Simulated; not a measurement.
## Energy, volume and coordination in SnS

These are results of an electronic-structure code, DFT PBE+D3(BJ), scalar-relativistic, plane waves, PAW, not measurements. Settings: cutoff 420 eV, Γ-centred meshes spaced at most about 0.3 Å⁻¹, and about 0.25 Å⁻¹ or finer for metals (2π included), Gaussian smearing. No spin polarisation.

Temperature and zero-point effects are left out. Rows are sorted by volume; energies count from the lowest form computed. Coordination counts S atoms around Sn (those within 1.25 times the shortest such distance or 1.15 times the sum of covalent radii; a plus sign parts nearer from farther groups; the shortest distance is added where it is long for a bond).

| row | form | source | atoms | coordination | V (Å³/atom) | gap on mesh (eV) | ΔE (meV/atom) |
| --- | --- | --- | --- | --- | --- | --- | --- |
| 1 | caesium chloride type, Pm-3m | invented | 2 | Sn 8 from 3.0 Å | 21.3 | 0 | ? |
| 2 | GeS type, Pnma | Materials Project, matches COD | 8 | Sn 3+3 | 23.7 | 0.84 | 0 |
| 3 | rock salt type, Fm-3m | COD | 2 | Sn 6 from 2.9 Å | 24.0 | 0.66 | 42 |
| 4 | P3m1 | invented | 2 | Sn 3 | 26.1 | 0 | 129 |
| 5 | P6_3/mmc | invented | 4 | Sn 3 | 26.5 | 0 | 301 |

The cell of row 1:

```cif
data_structure
_symmetry_space_group_name_H-M 'Pm-3m'
_symmetry_Int_Tables_number 221
_cell_length_a 3.4899
_cell_length_b 3.4899
_cell_length_c 3.4899
_cell_angle_alpha 90.000
_cell_angle_beta 90.000
_cell_angle_gamma 90.000
_cell_volume 42.50
loop_
_atom_site_label
_atom_site_type_symbol
_atom_site_symmetry_multiplicity
_atom_site_Wyckoff_symbol
_atom_site_fract_x
_atom_site_fract_y
_atom_site_fract_z
_atom_site_occupancy
Sn1 Sn 1 a 0.00000 0.00000 0.00000 1
S1 S 1 b 0.50000 0.50000 0.50000 1
```

Q: Estimate the missing energy, and say where the row ranks.

A: 270 meV/atom, which puts it above row 4 and below row 5. Counting S atoms around Sn, row 1 has Sn 8 from 3.0 Å and the lowest form (row 2) has Sn 3+3. Shaken at random and relaxed again, this cell falls into a cell with space group P3m1 (No. 156), 140 meV/atom lower, so it is a saddle point or a shallow minimum.

The lowest form is a structure that the Crystallography Open Database (COD) lists.

Kohn–Sham gaps at this level usually fall short of measured ones. The zero gap of P3m1, Pm-3m may come from the functional, which often closes small gaps. Cells without such a test can be saddle points. Some types were kept out of the candidates beforehand, so the set may lack a known form.
